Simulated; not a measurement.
**HgPd (P4/mmm), comparing deformations**

All numbers below come from an electronic-structure code, DFT PBEsol, scalar-relativistic, plane waves, PAW. Settings: plane waves to 420 eV, k-mesh 16×16×14 (Γ-centred), Gaussian smearing 0.15 eV. Spin–orbit coupling is left out, which can shift energies with elements as heavy as these. No spin polarisation. Energies are free energies at this smearing, counted from the undisturbed cell; pressure is positive in compression.

The undisturbed cell (as given, not relaxed at this level; it stands at 0.0 GPa, and it needn't be the usual structure):

```xyz
2
Lattice="3.0300 0.0000 0.0000 0.0000 3.0300 0.0000 0.0000 0.0000 3.6920" Properties=species:S:1:pos:R:3 pbc="T T T"
Hg    0.0000    0.0000    0.0000
Pd    1.5150    1.5150    1.8460
```

The cell is strained by ε times a Voigt pattern (xx, yy, zz, yz, xz, xy; engineering shear) with fractional coordinates fixed. τ = (1/V0) dE/dε comes from the stress tensor. Of each scan, only the three points used here are listed.

| pattern | ε | τ (GPa) |
| --- | --- | --- |
| (0, 1, 0, 0, 0, 0) | -0.0150 | -2.93 |
| (0, 1, 0, 0, 0, 0) | 0.0000 | 0.18 |
| (0, 1, 0, 0, 0, 0) | 0.0150 | 2.73 |
| (1, 1, 0, 0, 0, 0) | -0.0250 | -17.01 |
| (1, 1, 0, 0, 0, 0) | 0.0000 | 0.35 |
| (1, 1, 0, 0, 0, 0) | 0.0250 | 13.45 |
| (0, 0, 1, 0, 0, 0) | -0.0250 | -4.88 |
| (0, 0, 1, 0, 0, 0) | 0.0000 | -0.48 |
| (0, 0, 1, 0, 0, 0) | 0.0250 | 3.57 |
| (0, 0, 0, 0, 0, 1) | -0.0050 | -0.202 |
| (0, 0, 0, 0, 0, 1) | 0.0000 | 0.000 |
| (0, 0, 0, 0, 0, 1) | 0.0050 | 0.202 |

**Question.** Which constants do the scans give, and which deformation costs least for the same size of strain tensor?

**Answer.** The slope dτ/dε at zero (parabola through three points) is pᵀCp: (0, 1, 0, 0, 0, 0) gives C22 = 189 GPa; (1, 1, 0, 0, 0, 0) gives C11 + C22 + 2 C12 = 609 GPa; (0, 0, 1, 0, 0, 0) gives C33 = 169 GPa; (0, 0, 0, 0, 0, 1) gives C66 = 40 GPa. The size of the strain tensor, ε:ε, is ε² times 1.0, 2.0, 1.0, 0.5. Per unit of it the stiffnesses are 189, 305, 169, 81 GPa, so (0, 0, 0, 0, 0, 1) is the softest of these: at ε:ε = (1 %)² the quadratic term costs 0.43 meV/atom against 1.61 for the stiffest.

In a metal these slopes depend on the k mesh and the smearing.

Cost: 42 of the runs behind this (PBEsol single point; inputs of 2 atoms) needed 11 to 32 s of wall time each (median 19 s), on one thread of Arm Neoverse V1. Launch command: `dft run input.yaml --threads 1 --pin off --max-ram 2560MiB --backend cpu --events-out ev --progress --plain --runs-dir out`. The hosts were shared, so the times are rough. The program was a development build.
